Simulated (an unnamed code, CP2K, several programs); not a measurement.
**Many methods on one cell: Tl2O (R-3m)**

A 6-atom cell of Tl2O started from a crystallographic database, relaxed with r2SCAN+rVV10 in the unnamed code, was computed with several methods. Space group R-3m (No. 166), trigonal; conventional cell a = 3.503 Å, c = 38.261 Å, 22.59 Å³ an atom. Tl has 3 O at 2.53 Å; Tl has 3 O at 2.52 Å; O has 6 Tl at 2.52–2.53 Å. Calculated for a static, non-magnetic cell.

```
CELL_PARAMETERS angstrom
1.75155 1.01126 12.75364
-1.75155 1.01126 12.75364
0.00000 -2.02252 12.75364
ATOMIC_POSITIONS crystal
Tl 0.28976 0.28976 0.28976
Tl 0.71024 0.71024 0.71024
Tl 0.12254 0.12254 0.12254
Tl 0.87746 0.87746 0.87746
O 0.41647 0.41647 0.41647
O 0.58353 0.58353 0.58353
```

Gaps and times are for a single point on this cell; volume and bulk modulus come from each method's own relaxation or energy curve at fixed shape, which is too stiff where a cell has free coordinates or axes. Times are rough, from shared hosts (Arm Neoverse V1), and each method has its own mesh and cell size. A double dagger marks a value from a curve with shape and coordinates held. Gaps from k meshes are read at a limited set of points (mesh, symmetry points, PBE's band edges), so each method's own least gap may be somewhat smaller. Minimal bases can be far off for gaps. Curves at held shape can't give the bulk modulus of a layered or molecular crystal, so none is listed. d marks a direct gap, i an indirect one (no mark: not told apart), a dash a value that wasn't computed or didn't pass its checks.

| method | kind | gap (eV) | own volume (Å³/atom) | bulk modulus (GPa) | atoms computed | processor time |
| --- | --- | --- | --- | --- | --- | --- |
| light PBE (260 eV and a coarse mesh) | light plane-wave | 0.49 i | – | – | 6 | 3.1 s |
| PBE | semilocal | 0.52 i | – | – | 6 | 21 s |
| r2SCAN | semilocal | 0.84 i | – | – | 6 | 51 s |
| PBE/SZV (CP2K) | small basis | 0.35 i | – | – | 6 | – |
| PBE/DZVP (CP2K) | small basis | 0.46 i | – | – | 6 | – |

Against r2SCAN (0.84 eV) and with closed or daggered gaps left aside, the nearest gap at the points sampled is that of PBE (-0.32 eV) and the farthest that of PBE/SZV (CP2K) (-0.49 eV). r2SCAN is only a yardstick of convenience: semilocal gaps usually lie below measured ones, which GLLB-SC and hybrids aim to mend.

Runs without a result: GLLB-SC (GPAW) (single point, out of time).

Spin-orbit coupling is left out; in compounds of Pb, Bi, Tl or Hg it can lower a gap by up to about 1 eV, split its edges or invert the bands.
